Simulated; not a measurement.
Input and command of a calculation (plane waves; scalar-relativistic PAW potentials unless the input names others):

```yaml
crystal:
  lattice:
    - [4.0075304624, 0.0, 0.0]
    - [-2.0037652312, 3.4706231869, 0.0]
    - [0.0, 0.0, 6.984153618]
  atoms:
    - { symbol: Sc, position: [0.0, 0.0, 0.0121538361] }
    - { symbol: Sc, position: [0.0, 0.0, 0.5121538361] }
    - { symbol: Ge, position: [0.3333333333, 0.6666666667, 0.2975465012] }
    - { symbol: Ge, position: [0.6666666667, 0.3333333333, 0.7975465012] }
    - { symbol: Au, position: [0.3333333333, 0.6666666667, 0.6894996626] }
    - { symbol: Au, position: [0.6666666667, 0.3333333333, 0.1894996626] }
basis:
  ecutwfc: 420
kpoints:
  mp_grid: { grid: [9, 9, 6] }
hamiltonian:
  xc: pbesol
  dispersion: d3bjatm
scf:
  occupations: { method: gaussian, width: 0.1 }
  mixing: { preconditioner: local_kerker }
output:
  forces: true
  eigenvalues: true
  stress: true
```

```bash
dft run input.yaml --threads 1 --pin off --max-ram 1331MiB --backend cpu --events-out ev --progress --plain --runs-dir out
```

Abridged log:
```
Basis set: ecut = 420 eV, 1919 PW (Γ), exchange–correlation on 54×54×96 points (8 copies of the dense FFT grid, shifted against one another)
Bands: 53, of which v1, the nominal top of the filled ones, is band 44 counted from 1 (43 counted from 0)
Symmetry: 12 space group operations
k-points: 48 of 486 (time reversal used)
SCF iter   1: F=—  HF=-38750.311052 eV  |F-HF|=—  |Δ(HF+E_count)|=         —  Δρ=6.05e-3  dr2=3.57e-2  ethr=1.77e-3  ⟨swp⟩=5.9  Hψ=8186  notcnv=0
SCF iter   2: F=—  HF=-38750.302000 eV  |F-HF|=—  |Δ(HF+E_count)|=   9.05e-3  Δρ=2.47e-3  dr2=4.57e-3  ethr=4.05e-5  ⟨swp⟩=2.1  Hψ=4842  notcnv=0  defer=110
SCF iter   3: F=—  HF=-38750.300866 eV  |F-HF|=—  |Δ(HF+E_count)|=   1.13e-3  Δρ=6.71e-4  dr2=2.04e-4  ethr=5.19e-6  ⟨swp⟩=2.0  Hψ=3928  notcnv=0  defer=110
SCF iter   4: F=—  HF=-38750.300885 eV  |F-HF|=—  |Δ(HF+E_count)|=   1.90e-5  Δρ=1.50e-4  dr2=1.16e-5  ethr=2.32e-7  ⟨swp⟩=2.0  Hψ=3773  notcnv=0  defer=110
SCF iter   5: F=—  HF=-38750.300904 eV  |F-HF|=—  |Δ(HF+E_count)|=   1.95e-5  Δρ=4.15e-5  dr2=1.50e-6  ethr=1.32e-8  ⟨swp⟩=2.0  Hψ=3771  notcnv=0  defer=110
SCF iter   6: F=-38750.300904 eV  HF=-38750.300904 eV  |F-HF|=1.66e-8  |Δ(HF+E_count)|=   6.75e-7  Δρ=1.13e-5  dr2=7.93e-8  ethr=1.14e-10  ⟨swp⟩=7.7  Hψ=11168  notcnv=0
SCF 1 converged in 6 iterations: F = -38750.300904 eV  dr2 = 7.93e-8
SCF converged after 6 iterations
Free energy (F): -38750.300904 eV
Harris-Foulkes:  -38750.300904 eV  (|F-HF|=1.66e-8)
Internal energy: -38750.292873 eV  (E = F + TS)
E sigma→0 (E₀):  -38750.296888 eV
Entropy (-TS):   -0.008031 eV (-1.338 meV/atom)
Fermi energy:    17.595325 eV
  E_disp       = -2.896703  (pairwise vdW)
--- Forces (eV/Å), atoms counted from 1 ---
  atom   1  Sc     0.00000000     0.00000000    -0.90382177
  atom   2  Sc     0.00000000     0.00000000    -0.90382177
  atom   3  Ge     0.00000000     0.00000000     0.39131545
  atom   4  Ge     0.00000000     0.00000000     0.39131545
  atom   5  Au     0.00000000     0.00000000     0.51246607
  atom   6  Au     0.00000000     0.00000000     0.51246607
--- Stress (GPa, compression-positive) ---
       26.962148       0.000000       0.000000
        0.000000      26.962148       0.000000
        0.000000       0.000000       4.265079
  P = ⅓ Tr σ = 19.3965 GPa (193.965 kbar)
```

Apart from outputs and empty bands, the input differs from a reference run on usual settings in scf.mixing.preconditioner: not typed → "local_kerker"; hamiltonian.dispersion: not typed → "d3bjatm". The reference, at the same geometry (not necessarily relaxed), gave pressure 23.66 GPa, largest force 0.905 eV/Å, no gap on the mesh. This run converged in 6 SCF iterations (reference: 7) with an energy at zero smearing 483 meV/atom below the reference's (the Hamiltonian itself differs), pressure 19.40 GPa, largest force 0.904 eV/Å, no gap on the mesh.

Run times: of two timed runs behind this (inputs of 6 atoms), the shorter needed 20 s of wall time and the longer 21 s, on one thread (processor not recorded). Of these: PBEsol single point, 21 s. The program was a development build.
